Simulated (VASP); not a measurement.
# Cohesive energy: assorted systems

PBEsol, VASP 6.6.1. Starting geometry: cell relaxed first with the same functional. Cutoff, mesh and other numerical settings are chosen for each system.

| System | Space group | Cohesive energy (eV/atom) |
|---|---|---|
| MgB₂ | P6/mmm | 5.16 |
| C | P6_3/mmc | 8.29 |
| BN | P6_3mc | ? |
| TiO₂ | P4_2/mnm | 7.28 |
| MnO | Fm-3m | 5.12 |
| BaTiO₃ | Pm-3m | 6.78 |
| Si | Fd-3m | 4.96 |
| Bi₂Te₃ | R-3m | 3.08 |

What does the same calculation give for BN?

## Answer

Cohesive energy (eV/atom): 7.38.

Limits: One set of starting moments was run for each, so another magnetic state may lie lower; noted for MnO: this oxide is antiferromagnetic, which a cell with one metal atom can't hold; spin-orbit coupling is left out, which matters most with heavy elements.

## Input for Si (Fd-3m)

INCAR.step1:
```
ALGO = All ; EDIFF = 1E-6
ENCUT = 440 ; GGA = PS
ISEARCH = 1 ; ISMEAR = 0
ISPIN = 2 ; ISYM = 0
LASPH = T ; LCHARG = F
LMAXMIX = 4 ; LREAL = F
LWAVE = F ; MAGMOM = 2
NBANDS = 8 ; NELM = 300
PREC = Accurate ; SIGMA = 0.002
```

INCAR.step2:
```
ALGO = Normal ; EDIFF = 1E-6
ENCUT = 440 ; GGA = PS
ISMEAR = 0 ; KPAR = 4
LASPH = T ; LCHARG = F
LREAL = F ; LWAVE = F
NELM = 120 ; PREC = Accurate
SIGMA = 0.01
```

KPOINTS.step1:
```
Automatic mesh
0
Gamma
  1 1 1
  0 0 0
```

KPOINTS.step2:
```
Automatic mesh
0
Gamma
  11 11 11
  0 0 0
```

POSCAR.step1:
```
Si
1.0
   15.0000000000      0.0000000000      0.0000000000
    0.0000000000     15.4000000000      0.0000000000
    0.0000000000      0.0000000000     15.8000000000
Si
1
Direct
    0.5000000000      0.5000000000      0.5000000000
```

POSCAR.step2:
```
Si
1.0
    3.8433403349      0.0000000000      0.0000000000
    1.9216701674      3.3284303654      0.0000000000
    1.9216701674      1.1094767885      3.1380742428
Si
2
Direct
    0.5000000000      0.5000000000      0.5000000000
    0.7500000000      0.7500000000      0.7500000000
```

Commands (each step's output is kept before the next begins):
```
cat potpaw_PBE.64/Si/POTCAR > POTCAR
cp INCAR.step1 INCAR
cp KPOINTS.step1 KPOINTS
cp POSCAR.step1 POSCAR
mpirun -np 4 vasp_gam > vasp.out
rm WAVECAR CHG
cp INCAR.step2 INCAR
cp KPOINTS.step2 KPOINTS
cp POSCAR.step2 POSCAR
mpirun -np 4 vasp_std > vasp.out
```

Cost: 8 timed runs behind this (inputs of 2 to 6 atoms) took 90 s to 16 min of wall time each (median 7.1 min), on 4 MPI ranks of various AMD EPYC and Intel Xeon processors. The hosts were shared, so the times are rough.
